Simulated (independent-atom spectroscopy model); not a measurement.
# Data sheet for Ga₂HgSe₄ from an independent-atom model

Density 6.187 g/cm³ (from a cell in the Crystallography Open Database); formula mass 656 g/mol; mass fractions Ga 21.3 %, Hg 30.6 %, Se 48.2 %.

**Photoelectron survey.** Simulated survey. Each area is atoms × Dirac-Hartree-Slater cross section × dipole angular factor (unpolarised light) × TPP-2M mean free path, with flat transmission and tabulated elemental binding energies, so there are no chemical shifts. The TPP-2M gap parameter is set to 0, which shortens the paths if the solid is an insulator. At this photon energy non-dipole terms are ignored and TPP-2M is extrapolated. Listed are full shells bound by more than 14 eV, with kinetic energy above 150 eV and area above 1 % of the strongest (a doublet is listed only if both partners pass the cuts on binding and kinetic energy, and then whole if its stronger partner passes 1 %); Auger lines and the 2s levels of N, O and F are left out, and shallow levels are bands in real solids.

Conditions: photon energy 9251.7 eV, 90° between source and analyser.

| binding energy (eV) | assignment | relative intensity |
| --- | --- | --- |
| 64.5 | Hg 5p3/2 | 4.5 |
| 83.1 | Hg 5p1/2 | 2.7 |
| 99.9 | Hg 4f7/2 | 1.4 |
| 100.0 | Ga 3p3/2 | 2.7 |
| 103.5 | Ga 3p1/2 | 1.5 |
| 104.0 | Hg 4f5/2 | 1.1 |
| 127.0 | Hg 5s | 2.9 |
| 159.5 | Ga 3s | 6.6 |
| 160.7 | Se 3p3/2 | 9.3 |
| 166.5 | Se 3p1/2 | 5.2 |
| 229.6 | Se 3s | 18.1 |
| 358.8 | Hg 4d5/2 | 14.5 |
| 378.2 | Hg 4d3/2 | 11.5 |
| 576.6 | Hg 4p3/2 | 24.5 |
| 680.2 | Hg 4p1/2 | 14.1 |
| 802.2 | Hg 4s | 12.8 |
| 1116.4 | Ga 2p3/2 | 18.8 |
| 1143.2 | Ga 2p1/2 | 10.3 |
| 1299.0 | Ga 2s | 39.4 |
| 1433.9 | Se 2p3/2 | 59.3 |
| 1474.3 | Se 2p1/2 | 32.8 |
| 1652.0 | Se 2s | 100.0 |
| 2295.0 | Hg 3d5/2 | 58.4 |
| 2385.0 | Hg 3d3/2 | 45.3 |
| 2847.0 | Hg 3p3/2 | 81.0 |
| 3279.0 | Hg 3p1/2 | 42.8 |
| 3562.0 | Hg 3s | 33.1 |

**X-ray fluorescence.** Simulated primary fluorescence of a thick homogeneous sample (Sherman equation, xraylib cascade cross sections); no secondary enhancement or detector response. Only a fixed set of main lines is modelled (Kα, Kβ; from Sc Lℓ, Lη, Lα, Lβ1-4,6,15, Lγ1-3; from Gd Mα and Mβ, which are rough), and Siegbahn partners within 80 eV are merged at their weighted mean. Lines under 1 keV or 0.3 % are left out.

Conditions: 20.216 keV photons, incidence 60°, take-off 40° from the surface.

```tsv
energy (keV)	assignment	relative intensity	depth (μm)
8.722	Hg Lℓ	1.4	7.7
9.243	Ga Kα1,2	31.9	8.5
9.899	Hg Lα2	3.4	9.6
9.989	Hg Lα1	30.1	9.7
10.263	Ga Kβ1,3	5.3	10
10.647	Hg Lη	0.41	7.7
11.208	Se Kα1,2	100.0	8.5
11.481	Hg Lβ6	0.38	8.8
11.561	Hg Lβ4	1.7	8.9
11.824	Hg Lβ1	18.1	9.3
11.923	Hg Lβ2,15	6.1	9.4
11.992	Hg Lβ3	2.1	9.5
12.494	Se Kβ1,3	13.8	7.8
12.652	Se Kβ2	0.78	8.0
13.830	Hg Lγ1	2.5	6.3
14.158	Hg Lγ2	0.33	6.6
14.262	Hg Lγ3	0.37	6.2
```

The depth is the 1/e sampling depth of each line in this geometry.

**Electron-excited X-ray lines.** Calculated thin-foil intensities (RBEB ionisation, xraylib yields and rates) for an ideal detector. Only a fixed set of main lines is modelled (Kα, Kβ; from Sc Lℓ, Lη, Lα, Lβ1-4,6,15, Lγ1-3; from Gd Mα and Mβ, which are rough), and Siegbahn partners within 80 eV are merged at their weighted mean. Lines under 0.5 % are left out.

Conditions: 100 keV beam, spectrum up to 20 keV.

Peaks as energy (keV) (assignment, relative intensity): 0.957 (Ga Lℓ, 2.5), 0.984 (Ga Lη, 1.0), 1.098 (Ga Lα1,2, 47.8), 1.125 (Ga Lβ1, 21.7), 1.193 (Ga Lβ3,4, 2.7), 1.204 (Se Lℓ, 4.5), 1.245 (Se Lη, 1.7), 1.379 (Se Lα1,2, 100.0), 1.419 (Se Lβ1, 42.7), 1.490 (Se Lβ3,4, 5.9), 2.195 (Hg Mα1,2, 38.0), 2.281 (Hg Mβ, 20.2), 8.722 (Hg Lℓ, 1.1), 9.243 (Ga Kα1,2, 37.7), 9.899 (Hg Lα2, 2.1), 9.989 (Hg Lα1, 18.7), 10.263 (Ga Kβ1,3, 5.3), 11.208 (Se Kα1,2, 63.2), 11.561 (Hg Lβ4, 0.92), 11.824 (Hg Lβ1, 7.2), 11.923 (Hg Lβ2,15, 3.9), 11.992 (Hg Lβ3, 1.0), 12.494 (Se Kβ1,3, 9.5), 12.652 (Se Kβ2, 0.52), 13.830 (Hg Lγ1, 1.4).

**X-ray optical constants.** Calculated from Henke scattering factors for independent atoms, n = 1 − δ + iβ; rough below about 100 eV and near edges. The attenuation length counts photoabsorption alone, and no critical angle is given where β exceeds 0.3 δ.

```tsv
hν (eV)	δ	β	attenuation length (μm)	critical angle (°)
91.84	1.619e-02	2.452e-02	0.0438	–
150	1.003e-02	1.450e-02	0.0454	–
215	7.528e-03	8.551e-03	0.0537	–
226	7.198e-03	7.837e-03	0.0557	–
392.4	3.894e-03	2.515e-03	0.100	–
6930.3	2.206e-05	1.504e-06	9.47	0.381
9251.7	1.213e-05	5.219e-07	20.4	0.282
17479.3	3.537e-06	2.793e-07	20.2	0.152
22162.9	2.225e-06	1.169e-07	38.1	0.121
```

The total electron density is 1.58 per Å³.
